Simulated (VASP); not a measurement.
# Hf8O15 (a cell with a defect) in VASP: a series of runs

The runs below take Hf8O15 (a cell with a defect) through single point, with PBEsol+U.

Everything below comes from runs of VASP 6.6.1. Logs are shortened: lines on timing, memory, paths and dates and some standing lists are left out, and cuts for length are marked.

## 1. The structure

The cell holds a defect, 23 atoms: a = 10.236 Å, b = 7.286 Å, c = 6.732 Å, α = 63.61°, β = 50.75°, γ = 45.38°.

## 2. Single point, PBEsol+U, collinear spin, ferromagnetic start

INCAR

```
PREC     = Accurate       # precision mode
ENCUT    = 450            # plane-wave cutoff, eV
EDIFF    = 1E-5           # SCF threshold, eV
ISMEAR   = 0              # smearing method
SIGMA    = 0.03           # smearing width, eV
LREAL    = Auto         
LASPH    = T              # aspherical terms in the spheres
NELM     = 120            # most SCF steps
ALGO     = Normal         # electronic algorithm
ISIF     = 2              # what is computed and relaxed
LWAVE    = F              # write WAVECAR
LCHARG   = F              # write CHGCAR
ISPIN    = 2              # spin polarisation
MAGMOM   = 0 0.75 0.75 0 0.75 0 0.75 0 0 0 0 0 0 0 0 0 0 0 0 0 0 0 0 # initial moments
LORBIT   = 11             # projections on sites
NUPDOWN  = 3              # fixed moment
LMAXMIX  = 4              # l up to which the mixer works
LDAU     = T              # DFT+U
LDAUTYPE = 2            
LDAUL    = 2 -1           # shell
LDAUU    = 3 0            # U, eV
LDAUJ    = 0 0          
LDAUPRINT= 1            
GGA      = PS             # functional
NBANDS   = 106            # bands
NELECT   = 169.0        
ISYM     = 0
```

KPOINTS

```
Automatic mesh
0
Gamma
  3 4 4
```

POSCAR

```
Hf8O15                                  
1.0
   10.2360000000      0.0000000000      0.0000000000
    5.1180000000      5.1857000000      0.0000000000
    4.2593400000      0.0000000000      5.2138700000
  Hf              O             
     8    15
Direct
     0.0208482356085844    0.0406693118221347    0.2018117766750958
     0.5204628107136732    0.0362029383572808    0.2136691342989099
     0.9367180861318064    0.5481846544648684    0.2957179730087107
     0.4469198167115319    0.5378617290467043    0.2914973682261598
     0.4791434839507616    0.9754716596154843    0.7981060561018669
     0.9842345257962060    0.9621123271308057    0.7911292444303781
     0.5562330151975720    0.4543521541920593    0.7121488430620512
     0.0499574410508070    0.4662566560082000    0.7069406002349202
     0.1043586514514768    0.7588695540783739    0.4806467978816638
     0.1366616333244224    0.2632308029721349    0.0153688498398920
     0.6427839915997210    0.2565884995094999    0.0187784916860556
     0.8942230542494152    0.2469375607395927    0.5167896306842007
     0.3907796684591900    0.2432722206860438    0.5220921747275494
     0.3706463933232054    0.7464327315524526    0.9658563262787805
     0.8556148365399572    0.7446229107859685    0.9861896046314352
     0.6975651854840104    0.3212617343592607    0.3491401706481623
     0.1951559688552685    0.3394465992979230    0.3408747061567091
     0.9951920100107737    0.8172601078795514    0.1393618814736015
     0.4686776653593782    0.8336745765481431    0.1650707718275392
     0.7934604038601371    0.6629667753743058    0.6609187969838499
     0.3069378176429803    0.6710700383810264    0.6509622763672669
     0.5319871022875198    0.1650970176915692    0.8528253302737769
     0.0254122023916077    0.1725454395066200    0.8429061945014299
```

Potentials or basis: VASP PAW PBE potentials, release 64 (Hf_pv, O).

Command:

```console
$ cat potpaw_PBE.64/Hf_pv/POTCAR potpaw_PBE.64/O/POTCAR > POTCAR
$ mpirun -np 1 vasp_std > vasp.out
```

OUTCAR:

```text
PREC = Accurate
   ENCUT = 450
   EDIFF = 1E-5
   ISMEAR = 0
   LREAL = Auto
   LASPH = T
   NELM = 120
   ISIF = 2
   ISPIN = 2
   LORBIT = 11
   NUPDOWN = 3
   GGA = PS
   NELECT = 169.0
   ISYM = 0

 ion  position               nearest neighbor table
   1  0.021  0.041  0.202-  18 2.06  16 2.06   9 2.15  10 2.15  23 2.15  14 2.23  12 2.25   6 3.34
                             5 3.39   8 3.42   4 3.42   3 3.42   7 3.45   6 3.55
   2  0.520  0.036  0.214-  19 2.08  17 2.11  22 2.14  15 2.15  11 2.18  13 2.20   3 3.32   5 3.33
                             4 3.40   6 3.41   7 3.42   8 3.44   5 3.53
   3  0.937  0.548  0.296-  18 2.08  17 2.09  20 2.11  10 2.16  12 2.20  15 2.22   8 3.31   2 3.32
                             7 3.42   1 3.42   6 3.43   5 3.45   8 3.57
   4  0.447  0.538  0.291-  19 2.06  16 2.06  11 2.12  21 2.14   9 2.18  13 2.23  14 2.29   7 3.34
                             2 3.40   1 3.42   6 3.44   8 3.45   5 3.46   7 3.53
   5  0.479  0.975  0.798-  22 2.02  20 2.05  13 2.12  14 2.15  19 2.18  10 2.18   2 3.33   1 3.39
                             8 3.44   3 3.45   4 3.46   2 3.53   7 3.54   7 3.82
   6  0.984  0.962  0.791-  23 2.05  21 2.07  18 2.14  12 2.15  11 2.19  15 2.21   9 2.24   1 3.34
                             7 3.39   2 3.41   3 3.43   8 3.43   4 3.44   1 3.55
   7  0.556  0.454  0.712-  22 2.02  21 2.07  14 2.12  12 2.16  16 2.16  11 2.24   4 3.34   6 3.39
                             2 3.42   3 3.42   1 3.45   4 3.53   5 3.54   5 3.82
   8  0.050  0.466  0.707-  23 2.05  20 2.10  15 2.14  17 2.14  13 2.17   9 2.21  10 2.25   3 3.31
                             1 3.42   6 3.43   2 3.44   5 3.44   4 3.45   3 3.57
   9  0.104  0.759  0.481-   1 2.15   4 2.18   8 2.21   6 2.24
  10  0.137  0.263  0.015-   1 2.15   3 2.16   5 2.18   8 2.25
  11  0.643  0.257  0.019-   4 2.12   2 2.18   6 2.19   7 2.24
  12  0.894  0.247  0.517-   6 2.15   7 2.16   3 2.20   1 2.25
  13  0.391  0.243  0.522-   5 2.12   8 2.17   2 2.20   4 2.23
  14  0.371  0.746  0.966-   7 2.12   5 2.15   1 2.23   4 2.29
  15  0.856  0.745  0.986-   8 2.14   2 2.15   6 2.21   3 2.22
  16  0.698  0.321  0.349-   4 2.06   1 2.06   7 2.16
  17  0.195  0.339  0.341-   3 2.09   2 2.11   8 2.14
  18  0.995  0.817  0.139-   1 2.06   3 2.08   6 2.14
  19  0.469  0.834  0.165-   4 2.06   2 2.08   5 2.18
  20  0.793  0.663  0.661-   5 2.05   8 2.10   3 2.11
  21  0.307  0.671  0.651-   7 2.07   6 2.07   4 2.14
  22  0.532  0.165  0.853-   7 2.02   5 2.02   2 2.14
  23  0.025  0.173  0.843-   8 2.05   6 2.05   1 2.15

IMPORTANT INFORMATION: All symmetrisations will be switched off!
NOSYMM: (Re-)initialisation of all symmetry stuff for point group C_1.

----------------------------------------------------------------------------------------

                                     Primitive cell

  volume of cell :     276.7565

  direct lattice vectors                    reciprocal lattice vectors
    10.236000000  0.000000000  0.000000000     0.097694412 -0.096418998 -0.079808993
     5.118000000  5.185700000  0.000000000     0.000000000  0.192837997  0.000000000
     4.259340000  0.000000000  5.213870000     0.000000000  0.000000000  0.191796113

  length of vectors
    10.236000000  7.285973407  6.732489704     0.158777507  0.192837997  0.191796113

  position of ions in fractional coordinates (direct lattice)
     0.020848236  0.040669312  0.201811777
     0.520462811  0.036202938  0.213669134
     0.936718086  0.548184654  0.295717973
     0.446919817  0.537861729  0.291497368
     0.479143484  0.975471660  0.798106056
     0.984234526  0.962112327  0.791129244
[... 15 lines left out ...]
     0.531987102  0.165097018  0.852825330
     0.025412202  0.172545440  0.842906195

  ion indices of the primitive-cell ions
   primitive index   ion index
                 1           1
                 2           2
                 3           3
                 4           4
                 5           5
                 6           6
[... 15 lines left out ...]
                22          22
                23          23
[... 107 lines left out ...]
   EMIN   =  10.00;   EMAX   =-10.00  energy-range for DOS
   EFERMI =   0.00;   METHOD = LEGACY
   ISMEAR =     0;   SIGMA  =   0.03  broadening in eV -4-tet -1-fermi 0-gaus
   EFERMI_NEDOS =   21; number of points for ismear=-14 and -15
   IALGO  =     38    algorithm
   IMIX   =      4    mixing-type and parameters
     AMIX     =   0.40;   BMIX     =  1.00
     AMIX_MAG =   1.60;   BMIX_MAG =  1.00
  volume/ion in A,a.u.               =      12.03        81.20
  Fermi-wavevector in a.u.,A,eV,Ry     =   1.388900  2.624641 26.246242  1.929044
  Thomas-Fermi vector in A             =   2.512982
   LORBIT       =     11    0 simple, 1 ext, 2 COOP (PROOUT), +10 PAW based schemes
 LDA+U is selected, type is set to LDAUTYPE =  2
   angular momentum for each species LDAUL =     2   -1
   U (eV)           for each species LDAUU =   3.0  0.0
   J (eV)           for each species LDAUJ =   0.0  0.0
   GGA     = PS    functional components
   LHFCALC =     F    Hartree Fock is set to
   AEXX    =    0.0000 exact exchange contribution
   IVDW    =     0    specifies the selected vdW correction
   LEPSILON=     F    determine dielectric tensor
   LRPA    =     F    only Hartree local field effects (RPA)
 spin polarized calculation
 Gauss-broadening in eV      SIGMA  =   0.03
  energy-cutoff  :      450.00
  volume of cell :      276.76
 maximum number of plane-waves:      6019
   NGX = 35   NGY = 25   NGZ = 23

atom =   1  type =  1  l = 2

 onsite density matrix

spin component  1
[... 248 lines left out ...]
  o =  0.0734  v =  0.0000  0.0000  0.0000  0.0000  0.0000  0.3865  0.1017 -0.0808  0.1078  0.9067      0.0000  0.0000  0.0000  0.0000  0.0000  0.0000  0.0000  0.0000  0.0000  0.0000
  o =  0.0777  v =  0.4066  0.1457 -0.4820  0.4420  0.6211  0.0000  0.0000  0.0000  0.0000  0.0000      0.0000  0.0000  0.0000  0.0000  0.0000  0.0000  0.0000  0.0000  0.0000  0.0000
  o =  0.0828  v =  0.0000  0.0000  0.0000  0.0000  0.0000  0.1391  0.1095 -0.7484  0.6037 -0.2101      0.0000  0.0000  0.0000  0.0000  0.0000  0.0000  0.0000  0.0000  0.0000  0.0000
  o =  0.0956  v =  0.1563 -0.0782  0.6267 -0.3680  0.6642  0.0000  0.0000  0.0000  0.0000  0.0000      0.0000  0.0000  0.0000  0.0000  0.0000  0.0000  0.0000  0.0000  0.0000  0.0000
  o =  0.1302  v =  0.0000  0.0000  0.0000  0.0000  0.0000  0.0736  0.7468 -0.3190 -0.5740 -0.0754      0.0000  0.0000  0.0000  0.0000  0.0000  0.0000  0.0000  0.0000  0.0000  0.0000
  o =  0.1307  v =  0.1220  0.7294 -0.2732 -0.6147 -0.0256  0.0000  0.0000  0.0000  0.0000  0.0000      0.0000  0.0000  0.0000  0.0000  0.0000  0.0000  0.0000  0.0000  0.0000  0.0000
  o =  0.1887  v =  0.0000  0.0000  0.0000  0.0000  0.0000  0.5380  0.4419  0.5457  0.3767 -0.2750      0.0000  0.0000  0.0000  0.0000  0.0000  0.0000  0.0000  0.0000  0.0000  0.0000
  o =  0.1904  v =  0.4118  0.5026  0.5362  0.4521 -0.2931  0.0000  0.0000  0.0000  0.0000  0.0000      0.0000  0.0000  0.0000  0.0000  0.0000  0.0000  0.0000  0.0000  0.0000  0.0000
  o =  0.2032  v =  0.0000  0.0000  0.0000  0.0000  0.0000 -0.7324  0.4741  0.1840  0.3906  0.2290      0.0000  0.0000  0.0000  0.0000  0.0000  0.0000  0.0000  0.0000  0.0000  0.0000
  o =  0.2081  v = -0.7910  0.4336  0.1131  0.2950  0.2940  0.0000  0.0000  0.0000  0.0000  0.0000      0.0000  0.0000  0.0000  0.0000  0.0000  0.0000  0.0000  0.0000  0.0000  0.0000

 number of electron     168.9999996 magnetization       3.0000000

 Free energy of the ion-electron system (eV)
  ---------------------------------------------------
  ext. energy  EPLUGINS =         0.00000000
  ---------------------------------------------------
  free energy    TOTEN  =      -229.46321764 eV

  energy without entropy =     -229.46160063  energy(sigma->0) =     -229.46240913

 E-fermi :   2.6161     XC(G=0): -11.5055

 val. band max:        6.8141371670   @ k =   0.3333   0.2500   0.0000
 cond. band min:       2.6191233426   @ k =   0.3333   0.5000   0.0000
 fundamental gap:     -4.1950138244
 Fermi energy:         7.0023121648

 spin component 1

 k-point     1 :       0.0000    0.0000    0.0000
  band No.  band energies     occupation
      1     -27.0240      1.00000
      2     -27.0095      1.00000
      3     -26.9746      1.00000
      4     -26.9520      1.00000
      5     -26.9303      1.00000
      6     -26.9159      1.00000
[... 4745 lines left out ...]
     95       9.1734      0.00000
     96       9.4432      0.00000

 [... further k-points ...]

 [bands above 96 left out]

------------------------ aborting loop because EDIFF is reached ----------------------------------------

  FORCE on cell =-STRESS in cart. coord.  units (eV):
  Direction    XX          YY          ZZ          XY          YZ          ZX
  --------------------------------------------------------------------------------------
  -------------------------------------------------------------------------------------
  Total       -0.9057143     -5.0702665     -6.8867466      2.5836564     -0.2810949     -0.3691615
  in kB       -5.2432908    -29.3523924    -39.8682177     14.9571029     -1.6272925     -2.1371211
  external PRESSURE =     -24.8213003 kB  Pullay stress =       0.0000000 kB

 VOLUME and BASIS-vectors are now :
 -----------------------------------------------------------------------------
  energy-cutoff  :      450.00
  volume of cell :      276.76
      direct lattice vectors                 reciprocal lattice vectors
    10.236000000  0.000000000  0.000000000     0.097694412 -0.096418998 -0.079808993
     5.118000000  5.185700000  0.000000000     0.000000000  0.192837997  0.000000000
     4.259340000  0.000000000  5.213870000     0.000000000  0.000000000  0.191796113

 POSITION                                       TOTAL-FORCE (eV/Angst)
 -----------------------------------------------------------------------------------
      1.28113      0.21090      1.05222         0.016768     -0.011340     -0.026558
      6.42283      0.18774      1.11404         0.000042      0.026150      0.011858
     13.65342      2.84272      1.54184         0.008154     -0.016091     -0.016186
      8.56903      2.78919      1.51983        -0.001859     -0.001447     -0.026536
     13.29638      5.05850      4.16122        -0.014360     -0.001367      0.002252
     18.36840      4.98923      4.12485        -0.005452      0.021411      0.019592
[... 15 lines left out ...]
      9.92286      0.85614      4.44652        -0.023412      0.000806     -0.001115
      4.73343      0.89477      4.39480         0.011820      0.001940      0.014081
 -----------------------------------------------------------------------------------
    total drift:                                0.000493     -0.000320      0.003020

  FREE ENERGIE OF THE ION-ELECTRON SYSTEM (eV)
  ---------------------------------------------------
  free  energy   TOTEN  =      -229.4632176404 eV

  energy  without entropy=     -229.4616006289  energy(sigma->0) =     -229.46240913

 total charge

# of ion       s       p       d       tot
------------------------------------------
    1        0.320   6.644   1.345   8.308
    2        0.309   6.587   1.389   8.284
    3        0.310   6.586   1.405   8.301
    4        0.319   6.637   1.339   8.295
    5        0.324   6.638   1.384   8.346
    6        0.320   6.641   1.337   8.298
[... 15 lines left out ...]
   22        1.573   3.542   0.000   5.115
   23        1.571   3.521   0.000   5.093
--------------------------------------------------
tot         26.054 105.827  10.920 142.800

 magnetization (x)

# of ion       s       p       d       tot
------------------------------------------
    1       -0.000  -0.001   0.004   0.003
    2        0.014   0.055   0.236   0.304
    3        0.012   0.049   0.265   0.327
    4        0.000   0.001   0.007   0.008
    5        0.005   0.021   0.121   0.147
    6        0.001   0.001   0.004   0.005
[... 15 lines left out ...]
   22        0.003   0.061   0.000   0.064
   23        0.002   0.095   0.000   0.097
--------------------------------------------------
tot          0.070   1.173   0.752   1.995
```

Wall time 40 min (1 thread of Intel Xeon 6975P-C (Granite Rapids), shared host); peak memory 1 GiB.

Results:

* Free energy: -229.4632 eV
* Largest force: 0.043 eV/Å
* Net moment: 3.00 μB per cell
* Site moments: Hf +0.00, +0.30, +0.33, +0.01, +0.15, +0.14, +0.03; O +0.01, +0.02, +0.04, +0.09, +0.17, +0.12, +0.11, +0.06, +0.10 μB
* Valence electrons inside the program's atomic spheres: Hf 8.31, 8.28, 8.30, 8.29, 8.35, 8.33; O 5.10, 5.11, 5.09, 5.08, 5.05, 5.07, 5.12

Forces on the atoms (eV/Å):
```
Hf   0.017 -0.011 -0.027
Hf   0.000  0.026  0.012
Hf   0.008 -0.016 -0.016
Hf  -0.002 -0.001 -0.027
Hf  -0.014 -0.001  0.002
Hf  -0.005  0.021  0.020
Hf   0.040  0.014  0.008
Hf   0.003 -0.016  0.014
O    0.009 -0.008  0.003
O   -0.021  0.008 -0.001
O    0.007 -0.001  0.023
O   -0.002 -0.003  0.011
O   -0.002 -0.005  0.010
O    0.004  0.011 -0.005
O   -0.005  0.004 -0.017
O   -0.009  0.026 -0.015
O   -0.014 -0.013  0.000
O   -0.004  0.021 -0.001
O   -0.011 -0.023 -0.017
O   -0.005 -0.005  0.005
O    0.019 -0.029  0.004
O   -0.023  0.001 -0.001
O    0.012  0.002  0.014
```

Eigenvalues of the final occupation matrices:
| site | spin | trace | eigenvalues |
| --- | --- | --- | --- |
| site 1 d | 1 | 0.69 | 0.08 0.09 0.14 0.19 0.20 |
| site 1 d | 2 | 0.69 | 0.07 0.08 0.14 0.19 0.21 |
| site 2 d | 1 | 0.83 | 0.08 0.14 0.18 0.20 0.23 |
| site 2 d | 2 | 0.59 | 0.06 0.07 0.11 0.16 0.20 |
| site 3 d | 1 | 0.86 | 0.08 0.14 0.19 0.19 0.26 |
| site 3 d | 2 | 0.59 | 0.06 0.06 0.10 0.17 0.19 |
| site 4 d | 1 | 0.69 | 0.08 0.09 0.13 0.19 0.21 |
| site 4 d | 2 | 0.69 | 0.07 0.09 0.13 0.19 0.21 |
| site 5 d | 1 | 0.77 | 0.08 0.11 0.16 0.20 0.22 |
| site 5 d | 2 | 0.65 | 0.07 0.08 0.09 0.19 0.22 |
| site 6 d | 1 | 0.69 | 0.08 0.08 0.13 0.19 0.21 |
| site 6 d | 2 | 0.69 | 0.08 0.08 0.13 0.19 0.21 |

Caveat: the cell is charged against a uniform background, so pressure and absolute levels hang on convention; the cutoff is under 1.25 times the usual one of these potentials, so pressure, stress and relaxed cells hold a basis-set (Pulay) error; the PAW data sets were made with another functional, which shifts forces and pressure a little; the total moment is fixed, so each spin has its own Fermi level. Spin-orbit coupling is left out, which matters for the levels of Hf.

## 3. Single point, PBEsol+U, collinear spin, ferromagnetic start

INCAR: that of step 2 with these lines changed.

```diff
@@ -13,5 +13,5 @@
 ISPIN    = 2              # spin polarisation
-MAGMOM   = 0 0.75 0.75 0 0.75 0 0.75 0 0 0 0 0 0 0 0 0 0 0 0 0 0 0 0 # initial moments
+MAGMOM   = 0 0.25 0.25 0 0.25 0 0.25 0 0 0 0 0 0 0 0 0 0 0 0 0 0 0 0 # initial moments
 LORBIT   = 11             # projections on sites
-NUPDOWN  = 3              # fixed moment
+NUPDOWN  = 1              # fixed moment
 LMAXMIX  = 4              # l up to which the mixer works
```

KPOINTS

```
Automatic mesh
0
Gamma
  2 3 3
```

POSCAR is that of step 2.

Potentials or basis: VASP PAW PBE potentials, release 64 (Hf_pv, O).

Command:

```console
$ cat potpaw_PBE.64/Hf_pv/POTCAR potpaw_PBE.64/O/POTCAR > POTCAR
$ mpirun -np 1 vasp_std > vasp.out
```

Wall time 16 min (1 thread of Intel Xeon 6975P-C (Granite Rapids), shared host); peak memory 0.71 GiB.

It converged, with:

- Free energy: -233.2958 eV
- Largest force: 2.948 eV/Å
- Net moment: 1.00 μB per cell
- Site moments: Hf +0.00, +0.13, +0.07, +0.06, +0.01; O +0.00, +0.01, +0.02, -0.00, +0.03 μB
- Valence electrons inside the program's atomic spheres: Hf 8.30, 8.24, 8.26, 8.29, 8.33, 8.31, 8.28; O 5.10, 5.11, 5.09, 5.08, 5.12

Forces in eV/Å, atoms in the order of the input:
```
Hf  -0.806 -0.067 -0.256
Hf  -1.919  1.466 -0.816
Hf   2.445 -1.425 -0.825
Hf   0.739  0.507  0.163
Hf   0.571 -0.063  1.427
Hf   1.066 -0.184  0.095
Hf  -1.080 -0.394  0.064
Hf  -0.746 -0.461 -0.401
O    0.009 -0.049  0.093
O    0.184  0.210  0.109
O   -0.365 -0.160  0.183
O   -0.126  0.637 -0.175
O    0.217 -1.054 -0.257
O    0.146  0.068 -0.288
O    0.049  0.197  0.793
O    0.334  0.257  0.270
O    0.009 -0.116  0.077
O   -1.073 -0.034  0.452
O    0.304  0.283 -0.259
O   -0.612  0.550 -0.484
O    0.175 -0.255 -0.145
O    0.173 -0.018  0.144
O    0.307  0.105  0.037
```

Eigenvalues of the final occupation matrices:
```tsv
site	spin	trace	eigenvalues
site 1 d	1	0.69	0.08 0.08 0.13 0.19 0.21
site 1 d	2	0.69	0.08 0.08 0.13 0.19 0.21
site 2 d	1	0.72	0.07 0.09 0.15 0.20 0.21
site 2 d	2	0.64	0.07 0.08 0.12 0.17 0.21
site 3 d	1	0.73	0.07 0.09 0.15 0.20 0.22
site 3 d	2	0.64	0.07 0.08 0.11 0.19 0.20
site 4 d	1	0.69	0.07 0.09 0.13 0.20 0.21
site 4 d	2	0.69	0.07 0.09 0.13 0.20 0.21
site 5 d	1	0.73	0.08 0.09 0.13 0.20 0.22
site 5 d	2	0.67	0.08 0.09 0.09 0.20 0.22
site 6 d	1	0.69	0.08 0.08 0.13 0.19 0.21
site 6 d	2	0.69	0.08 0.08 0.13 0.19 0.21
```

Caveat: the k mesh is coarse (spacing up to 0.50 Å⁻¹), so the values aren't converged; the cell is charged against a uniform background, so pressure and absolute levels hang on convention; the cutoff is under 1.25 times the usual one of these potentials, so pressure, stress and relaxed cells hold a basis-set (Pulay) error; the PAW data sets were made with another functional, which shifts forces and pressure a little; the total moment is fixed, so each spin has its own Fermi level. The state reached can hang on the start; a lower one may exist.
